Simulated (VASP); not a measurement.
BaO2:

```
Ba O
1.0
    -1.90080    1.90080    3.38930
     1.90080   -1.90080    3.38930
     1.90080    1.90080   -3.38930
Ba O
1 2
Cartesian
  0.0000 0.0000 0.0000
  0.0000 0.0000 4.1302
  0.0000 0.0000 2.6484
```

```yaml
Program: VASP 6.6.1
Task: relaxation of cell and atoms
Functional: revPBE
Potentials_or_basis: VASP PAW PBE potentials, release 64 (Ba_sv, O)
Cutoff: 600 eV
k_mesh: 10 × 10 × 10
Occupations: fermi-dirac, width 0.05 eV
Spin: no spin polarisation
```

At the start: pressure 7.5 GPa; volume 16.33 Å³/atom.

Question: How do energy, volume and symmetry change on relaxing?

Answer: Over 10 steps the energy falls by 34.7 meV/atom and the volume is 17.98 Å³/atom (+10.1 %); space group I4/mmm (No. 139, to 0.05 Å).

The path:
| step | energy change (eV) | largest force (eV/Å) | pressure (GPa) | volume (Å³) |
| --- | --- | --- | --- | --- |
| 1 | 0.0000 | 0.3853 | 7.49 | 48.98 |
| 2 | -0.0473 | 1.3582 | -2.30 | 54.59 |
| 3 | -0.0779 | 0.7791 | 0.99 | 52.27 |
| 4 | -0.0972 | 0.3048 | -0.24 | 54.38 |
| 5 | -0.1009 | 0.0256 | 0.04 | 53.78 |
| 6 | -0.1024 | 0.0445 | -0.06 | 53.91 |
| 7 | -0.1037 | 0.0825 | -0.29 | 54.16 |
| 8 | -0.1034 | 0.1714 | 0.26 | 53.94 |
| 9 | -0.1040 | 0.0235 | -0.11 | 54.07 |
| 10 | -0.1040 | 0.0028 | 0.07 | 53.93 |

Final structure:
```xyz
3
Lattice="-1.9475 1.9475 3.5550 1.9475 -1.9475 3.5550 1.9475 1.9475 -3.5550" Properties=species:S:1:pos:R:3 pbc="T T T"
Ba    0.0000    0.0000    0.0000
O     1.9475    1.9475    0.7568
O     0.0000    0.0000    2.7982
```

Caveat: the PAW data sets were made with another functional, which shifts forces and pressure a little; the volume moved by +10 % from the deposited cell, more than functionals usually miss.

Run time: the revPBE cell relaxation behind this (3 atoms in its input) took 8.8 min of wall time on one MPI rank of Intel Xeon 6975P-C (Granite Rapids). Command: `mpirun -np 1 vasp_std > vasp.out`. The host was shared with other jobs.
